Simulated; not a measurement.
# Be$_{2}$C: computed properties

These are results of an electronic-structure code, DFT PBE, scalar-relativistic, plane waves, PAW, not measurements.

Cutoff 420 eV; k points 12×12×12 on the computed 3-atom cell (Γ-centred); Gaussian smearing, width 0.02 eV; no spin polarisation.

The structure is relaxed at this level of theory with its symmetry kept. Whether it is the stable form of this composition wasn't checked.

It takes space group Fm-3m (No. 225, cubic). Conventional cell: a = 4.328 Å, b = 4.328 Å, c = 4.328 Å, α = 90.00°, β = 90.00°, γ = 90.00°. Be (site symmetry -43m) is surrounded by 4 C at 1.87 Å. Around C (site symmetry m-3m) lie 8 Be at 1.87 Å.

| Property | Result |
| --- | --- |
| Volume per atom | 6.76 Å³ |
| Formation energy from the elements' standard states (uncorrected) | -0.233 eV/atom |
| Kohn–Sham band gap | 1.17 eV, indirect from Γ to X |
| Löwdin character of the top 1 eV of the valence band | C 2p 92 %, unprojected 7 % |
| Electron masses at the edge by Cartesian direction of the standard setting (m_e; degenerate bands sorted by energy; no spin-orbit coupling) | x: 0.69; y: 0.23; z: 0.23 |
| Hole masses at the edge by Cartesian direction of the standard setting (m_e; degenerate bands sorted by energy; no spin-orbit coupling) | x: 0.42, 0.26, 0.26; y: 0.42, 0.26, 0.26; z: 0.42, 0.26, 0.26 |
| Bulk modulus | 202 GPa |
| Its pressure derivative | 3.5 |
| Electronic dielectric constant xx, yy, zz of the standard setting (independent particles) | 7.2, 7.2, 7.2 |

Run times: 14 of the runs behind this (inputs of 2 to 4 atoms) needed 0.54 to 18 s of wall time each (median 0.93 s), on 1 to 4 threads of Arm Neoverse V1 or Intel Xeon 6975P-C (Granite Rapids), where recorded. Among them: PBE single point (8 runs), 0.54 to 18 s each on one thread; PBE cell relaxation, 1.6 s on 4 threads. This isn't a like-for-like benchmark. Some hosts were shared with other jobs. The program was a development build.
